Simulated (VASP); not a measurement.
# CdI2 (P-3m1) in VASP: a series of runs

One crystal, CdI2, is run at these levels: SCAN+MBD, PBE; tasks: single point.

All numbers are computed with VASP 6.6.1; they aren't measurements. Logs are shortened: lines on timing, memory, paths and dates and some standing lists are left out, and cuts for length are marked.

### Step 1. The crystal as given

The structure is trigonal, space group P-3m1 (No. 164). Conventional cell: a = 4.244 Å, b = 4.244 Å, c = 6.859 Å, α = 90.00°, β = 90.00°, γ = 120.00°. I (site symmetry 3m) is surrounded by 3 Cd at 2.99 Å. Around Cd (site symmetry -3m) lie 6 I at 2.99 Å.

### Step 2. Single point, SCAN+MBD, spin-orbit coupling, no magnetisation

Input file INCAR:

```
ALGO = Normal ; EDIFF = 1E-6
ENCUT = 520 ; GGA_COMPAT = F
ISIF = 2 ; ISMEAR = 0
IVDW = 202 ; LASPH = T
LCHARG = F ; LMIXTAU = T
LORBIT = 11 ; LREAL = F
LSORBIT = T ; LWAVE = F
MAGMOM = 0 0 0 0 0 0 0 0 0 ; METAGGA = SCAN
NELM = 80 ; PREC = Accurate
SIGMA = 0.01
```

Input file KPOINTS:

```
k-points
0
Gamma
  5 5 3
```

Input file POSCAR:

```
CdI2
1.0
    4.2440000000      0.0000000000      0.0000000000
   -2.1220000000      3.6754118137      0.0000000000
    0.0000000000      0.0000000000      6.8590000000
I Cd
2 1
Direct
    0.6666666667      0.3333333333      0.7508000000
    0.3333333333      0.6666666667      0.2492000000
    0.0000000000      0.0000000000      0.0000000000
```

Potentials or basis: VASP PAW PBE potentials, release 64 (I, Cd).

Started as:

```
$ cat potpaw_PBE.64/I/POTCAR potpaw_PBE.64/Cd/POTCAR > POTCAR
$ mpirun -np 1 vasp_ncl > vasp.out
```

OUTCAR:

```text
EDIFF = 1E-6
   ENCUT = 520
   ISIF = 2
   ISMEAR = 0
   IVDW = 202
   LASPH = T
   LORBIT = 11
   LREAL = F
   LSORBIT = T
   METAGGA = SCAN
   NELM = 80
   PREC = Accurate
  IVDW = 202

 ion  position               nearest neighbor table
   1  0.667  0.333  0.751-   3 2.99   3 2.99   3 2.99
   2  0.333  0.667  0.249-   3 2.99   3 2.99   3 2.99
   3  0.000  0.000  0.000-   1 2.99   2 2.99   1 2.99   2 2.99   1 2.99   2 2.99

  LATTYP: Found a hexagonal cell.
 ALAT       =     4.2440000000
 C/A-ratio  =     1.6161639962

  Lattice vectors:

 A1 = (   4.2440000000,   0.0000000000,   0.0000000000)
 A2 = (  -2.1220000000,   3.6754118137,   0.0000000000)
 A3 = (   0.0000000000,   0.0000000000,   6.8590000000)

Analysis of symmetry for initial positions (statically):
=====================================================================
 Subroutine PRICEL returns:
 Original cell was already a primitive cell.

 Routine SETGRP: Setting up the symmetry group for a
 hexagonal supercell.

 Subroutine GETGRP returns: Found 12 space group operations
 (whereof 12 operations were pure point group operations)
 out of a pool of 24 trial point group operations.

The static configuration has the point symmetry D_3d.

Analysis of symmetry for dynamics (positions and initial velocities):
=====================================================================
 Subroutine PRICEL returns:
 Original cell was already a primitive cell.

 Routine SETGRP: Setting up the symmetry group for a
 hexagonal supercell.

 Subroutine GETGRP returns: Found 12 space group operations
 (whereof 12 operations were pure point group operations)
 out of a pool of 24 trial point group operations.

The dynamic configuration has the point symmetry D_3d.

Analysis of structural, dynamic, and magnetic symmetry:
=====================================================================
 Subroutine PRICEL returns:
 Original cell was already a primitive cell.

 Routine SETGRP: Setting up the symmetry group for a
 hexagonal supercell.

 Subroutine GETGRP returns: Found 12 space group operations
 (whereof 12 operations were pure point group operations)
 out of a pool of 24 trial point group operations.

The overall configuration has the point symmetry D_3d.

 Subroutine INISYM returns: Found 12 space group operations
 (whereof 12 operations are pure point group operations),
 and found     1 'primitive' translations

----------------------------------------------------------------------------------------

                                     Primitive cell

  volume of cell :     106.9898

  direct lattice vectors                    reciprocal lattice vectors
     4.244000000  0.000000000  0.000000000     0.235626767  0.136039177  0.000000000
    -2.122000000  3.675411814  0.000000000     0.000000000  0.272078355  0.000000000
     0.000000000  0.000000000  6.859000000     0.000000000  0.000000000  0.145793847

  length of vectors
     4.244000000  4.244000000  6.859000000     0.272078355  0.272078355  0.145793847

  position of ions in fractional coordinates (direct lattice)
     0.666666667  0.333333333  0.750800000
     0.333333333  0.666666667  0.249200000
     0.000000000  0.000000000  0.000000000

  ion indices of the primitive-cell ions
   primitive index   ion index
                 1           1
                 2           2
                 3           3

----------------------------------------------------------------------------------------

 KPOINTS: k-points

Automatic generation of k-mesh.
 Grid dimensions read from file:
 generate k-points for:    5    5    3

 Generating k-lattice:

[... 67 lines left out ...]
     AMIX     =   0.40;   BMIX     =  1.00
     AMIX_MAG =   1.60;   BMIX_MAG =  1.00
  volume/ion in A,a.u.               =      35.66       240.67
  Fermi-wavevector in a.u.,A,eV,Ry     =   1.021610  1.930563 14.200229  1.043687
  Thomas-Fermi vector in A             =   2.155244
   LORBIT       =     11    0 simple, 1 ext, 2 COOP (PROOUT), +10 PAW based schemes
   METAGGA = SCAN    functional components
   LHFCALC =     F    Hartree Fock is set to
   AEXX    =    0.0000 exact exchange contribution
   IVDW    =   202    specifies the selected vdW correction
   LEPSILON=     F    determine dielectric tensor
   LRPA    =     F    only Hartree local field effects (RPA)
 Gauss-broadening in eV      SIGMA  =   0.01
  energy-cutoff  :      520.00
  volume of cell :      106.99
 maximum number of plane-waves:      5788
 NGX is ok and might be reduce to    32
   NGX = 15   NGY = 15   NGZ = 25

 number of electron      25.9999995 magnetization       0.0000000      0.0000000      0.0000000

 number of electron      25.9999995 magnetization      -0.0000000     -0.0000000     -0.0000000

 number of electron      25.9999995 magnetization      -0.0000000     -0.0000000      0.0000000

 number of electron      25.9999995 magnetization      -0.0000000      0.0000000      0.0000000

 Free energy of the ion-electron system (eV)
  ---------------------------------------------------
  ext. energy  EPLUGINS =         0.00000000
  ---------------------------------------------------
  free energy    TOTEN  =      -106.01044920 eV

  energy without entropy =     -106.01044920  energy(sigma->0) =     -106.01044920

 E-fermi :   2.0940     XC(G=0):  -9.0340

 val. band max:        2.0067714373   @ k =   0.0000   0.0000   0.3333
 cond. band min:       4.4905292584   @ k =   0.0000   0.4000   0.3333
 fundamental gap:      2.4837578210
 Fermi energy:         2.0939837429

 k-point     1 :       0.0000    0.0000    0.0000
  band No.  band energies     occupation
      1     -10.8238      1.00000
      2     -10.8238      1.00000
      3     -10.0810      1.00000
      4     -10.0810      1.00000
      5      -6.4600      1.00000
      6      -6.4600      1.00000
[... 433 lines left out ...]
     33       9.1519      0.00000
     34       9.1519      0.00000

------------------------ aborting loop because EDIFF is reached ----------------------------------------

  Hirshfeld charges:
            ion         q(e)
   ------------------------------
      1     I       -0.14054330
      2     I       -0.14054330
      3     Cd       0.28108660

  Tkatchenko/Scheffler method for vdW energy calculation

  Edisp (eV):   -0.26569

  FORCE on cell =-STRESS in cart. coord.  units (eV):
  Direction    XX          YY          ZZ          XY          YZ          ZX
  --------------------------------------------------------------------------------------
  -------------------------------------------------------------------------------------
  Total       0.42133     0.42133     0.49642     0.00000     0.00000     0.00000
  in kB       6.30945     6.30945     7.43395     0.00000     0.00000     0.00000
  external pressure =        6.68 kB  Pullay stress =        0.00 kB

 VOLUME and BASIS-vectors are now :
 -----------------------------------------------------------------------------
  energy-cutoff  :      520.00
  volume of cell :      106.99
      direct lattice vectors                 reciprocal lattice vectors
     4.244000000  0.000000000  0.000000000     0.235626767  0.136039177  0.000000000
    -2.122000000  3.675411814  0.000000000     0.000000000  0.272078355  0.000000000
     0.000000000  0.000000000  6.859000000     0.000000000  0.000000000  0.145793847

 POSITION                                       TOTAL-FORCE (eV/Angst)
 -----------------------------------------------------------------------------------
      2.12200      1.22514      5.14974        -0.000000      0.000000     -0.064690
     -0.00000      2.45027      1.70926         0.000000      0.000000      0.064690
      0.00000      0.00000      0.00000         0.000000      0.000000      0.000000
 -----------------------------------------------------------------------------------
    total drift:                                0.000000     -0.000000      0.000000

  FREE ENERGIE OF THE ION-ELECTRON SYSTEM (eV)
  ---------------------------------------------------
  free  energy   TOTEN  =      -106.2761422538 eV

  energy  without entropy=     -106.2761422538  energy(sigma->0) =     -106.27614225

 Spin-Orbit-Coupling matrix elements

 Ion:    1  E_soc:     -0.2565158
 l=   1
     0.0000000    -0.0425901    -0.0429960
    -0.0425901     0.0000000    -0.0425901
    -0.0429960    -0.0425901     0.0000000
 l=   2
     0.0000000    -0.0000082     0.0000000    -0.0000082    -0.0000302
    -0.0000082     0.0000000    -0.0000107     0.0000027    -0.0000082
     0.0000000    -0.0000107     0.0000000    -0.0000107     0.0000000
    -0.0000082     0.0000027    -0.0000107     0.0000000    -0.0000082
    -0.0000302    -0.0000082     0.0000000    -0.0000082     0.0000000
 l=   3
     0.0000000     0.0000000     0.0000000     0.0000000     0.0000000     0.0000000     0.0000000
     0.0000000     0.0000000     0.0000000     0.0000000     0.0000000     0.0000000     0.0000000
     0.0000000     0.0000000     0.0000000     0.0000000     0.0000000     0.0000000     0.0000000
     0.0000000     0.0000000     0.0000000     0.0000000     0.0000000     0.0000000     0.0000000
[... 29 lines left out ...]
 l=   2
     0.0000000    -0.0013561     0.0000000    -0.0013561    -0.0054043
    -0.0013561     0.0000000    -0.0040461    -0.0013799    -0.0013561
     0.0000000    -0.0040461     0.0000000    -0.0040461     0.0000000
    -0.0013561    -0.0013799    -0.0040461     0.0000000    -0.0013561
    -0.0054043    -0.0013561     0.0000000    -0.0013561     0.0000000
 l=   3
     0.0000000     0.0000000     0.0000000     0.0000000     0.0000000     0.0000000     0.0000000
     0.0000000     0.0000000     0.0000000     0.0000000     0.0000000     0.0000000     0.0000000
     0.0000000     0.0000000     0.0000000     0.0000000     0.0000000     0.0000000     0.0000000
     0.0000000     0.0000000     0.0000000     0.0000000     0.0000000     0.0000000     0.0000000
     0.0000000     0.0000000     0.0000000     0.0000000     0.0000000     0.0000000     0.0000000
     0.0000000     0.0000000     0.0000000     0.0000000     0.0000000     0.0000000     0.0000000
     0.0000000     0.0000000     0.0000000     0.0000000     0.0000000     0.0000000     0.0000000

 total charge

# of ion       s       p       d       tot
------------------------------------------
    1        1.515   2.803   0.014   4.333
    2        1.515   2.803   0.014   4.333
    3        0.376   0.237   9.599  10.213
--------------------------------------------------
tot          3.406   5.844   9.628  18.878

 magnetization (x)

# of ion       s       p       d       tot
------------------------------------------
    1        0.000   0.000   0.000   0.000
    2        0.000  -0.000   0.000  -0.000
    3        0.000   0.000   0.000   0.000
--------------------------------------------------
tot          0.000  -0.000   0.000  -0.000

 magnetization (y)

# of ion       s       p       d       tot
------------------------------------------
    1        0.000  -0.000  -0.000  -0.000
    2        0.000   0.000   0.000   0.000
    3        0.000   0.000   0.000   0.000
--------------------------------------------------
tot          0.000   0.000  -0.000   0.000

 magnetization (z)

# of ion       s       p       d       tot
------------------------------------------
    1        0.000   0.000   0.000   0.000
    2        0.000   0.000   0.000   0.000
    3       -0.000  -0.000   0.000  -0.000
--------------------------------------------------
tot         -0.000  -0.000   0.000  -0.000
```

It took 13 min on 1 thread of Intel Xeon Platinum 8488C (Sapphire Rapids), shared host; peak memory 0.56 GiB.

What came out:

| Property | Result |
| --- | --- |
| Free energy | -106.2761 eV |
| Pressure | 0.7 GPa |
| Largest force | 0.065 eV/Å |
| Valence electrons inside the program's atomic spheres | I 4.33; Cd 10.21 |
| Hirshfeld charges | I -0.14; Cd +0.28 e |
| Dispersion energy per atom | -0.089 eV |

Forces in eV/Å, atoms in the order of the input:
```
I    0.000  0.000 -0.065
I    0.000  0.000  0.065
Cd   0.000  0.000  0.000
```

Caveat: the PAW data sets were made with another functional, which shifts forces and pressure a little.

(Part 1 of 2 ends here.)
